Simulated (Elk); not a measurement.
**Momentum density of Al (Fm-3m)**

```
CELL_PARAMETERS angstrom
0.00000 2.02481 2.02481
2.02481 0.00000 2.02481
2.02481 2.02481 0.00000
ATOMIC_POSITIONS crystal
Al 0.00000 0.00000 0.00000
```

Conventional cell: a = 4.050 Å, b = 4.050 Å, c = 4.050 Å, α = 90.00°, β = 90.00°, γ = 90.00°. Al (atom 1) is surrounded by 12 Al at 2.86 Å.

Unless marked otherwise, the numbers come from LDA, all-electron APW+lo in Elk 11.2.3 with local patches, scalar-relativistic. k mesh 12×12×12, Fermi-Dirac smearing of 0.027 eV, RKmax 7.5. Cell and positions are as listed in the database, not relaxed.

The momentum density of the 9 electrons in bands (cores left out) is summed up to 8 bohr⁻¹ and integrated over planes: J(p) = ∬ ρ(p) d²p⊥, in electrons a cell per bohr⁻¹, impulse approximation, no correlation correction.

What are the directional profiles (Cartesian directions)?

| p (bohr⁻¹) | J[100] | J[110] | J[111] |
| --- | --- | --- | --- |
| 0.00 | 3.227 | 3.254 | 3.285 |
| 0.25 | 3.092 | 3.103 | 3.152 |
| 0.50 | 2.684 | 2.615 | 2.543 |
| 0.75 | 1.798 | 1.770 | 1.787 |
| 1.00 | 1.021 | 1.017 | 1.013 |
| 1.25 | 0.961 | 0.961 | 0.956 |
| 1.50 | 0.889 | 0.887 | 0.888 |
| 1.75 | 0.802 | 0.805 | 0.805 |
| 2.00 | 0.719 | 0.711 | 0.718 |
| 2.25 | 0.631 | 0.626 | 0.629 |
| 2.50 | 0.540 | 0.546 | 0.544 |
| 2.75 | 0.464 | 0.469 | 0.464 |
| 3.00 | 0.395 | 0.395 | 0.394 |
| 3.25 | 0.332 | 0.328 | 0.331 |
| 3.50 | 0.278 | 0.276 | 0.278 |
| 3.75 | 0.233 | 0.233 | 0.232 |
| 4.00 | 0.193 | 0.195 | 0.193 |

How many electrons have |p| along the first direction under 4 bohr⁻¹?

Twice the area under J[100] is 8.27 (the cutoff trims the planes, and the coarse grid in p adds an error of a per cent or so) of 9; the rest lies at higher momentum, in the tails that orthogonality to the cores and any tightly bound shells give, or beyond the cutoff.

Limits of these numbers: this read-out of Elk was held against a second program or published values on a few crystals only; momentum cutoff trims the tails of tight shells; anisotropy of a metal carries mesh noise.

The Elk run behind this took 27 s on one thread of Arm Neoverse V1. Command: `OMP_NUM_THREADS=1 elk`. The host was shared with other jobs, which can slow a run.
